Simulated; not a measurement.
Wanted: the native input for a run.

- Task: single point
- Functional: PBE
- Potentials or basis: built-in PAW
- Cutoff: 420 eV (not typed: the program's choice for these potentials)
- k mesh: 10 × 10 × 8
- Occupations: fermi-dirac, width 0.05 eV
- Spin: collinear spin, ferromagnetic start
- Starting moments: [0.0, 1.0] μB

NiPt:

```
CELL_PARAMETERS angstrom
2.70994 0.00000 0.00000
0.00000 2.70994 0.00000
0.00000 0.00000 3.57832
ATOMIC_POSITIONS crystal
Pt 0.00000 0.00000 0.00000
Ni 0.50000 0.50000 0.50000
```

The cell comes from a database or a generator and needn't be the stable form of this composition.

These files were run (other wordings do the same):

input.yaml

```yaml
crystal:
  lattice:
    - [2.7099397941, 0.0, 0.0]
    - [0.0, 2.7099397941, 0.0]
    - [0.0, 0.0, 3.57832]
  atoms:
    - { symbol: Pt, position: [0.0, 0.0, 0.0] }
    - { symbol: Ni, position: [0.5, 0.5, 0.5], spin: 1.0 }
hamiltonian:
  xc: pbe
  pseudopotentials: { kind: paw }
magnetization:
  spin_polarized: true
kpoints:
  mp_grid: { grid: [10, 10, 8] }
scf:
  occupations: { method: fermi_dirac, width: 0.05 }
output:
  forces: true
  stress: true
  eigenvalues: true
```

Potentials or basis: built-in PAW.

Command:

```bash
$ dft run input.yaml --threads 2 --pin off --max-ram 5632MiB --backend cpu --events-out ev --progress --plain --runs-dir out
```

Results of the run:

- Pressure: 4.8 GPa
- Band gap on the k mesh: none (metal or under the smearing width)
- Net moment: 1.11 μB per cell
- Absolute moment: 1.20 μB per cell
- Site moments: Pt +0.37; Ni +0.77 μB

Run time: 9.2 s on 2 threads of Arm Neoverse V1, with other jobs on the host, peak memory 0.4 GiB.
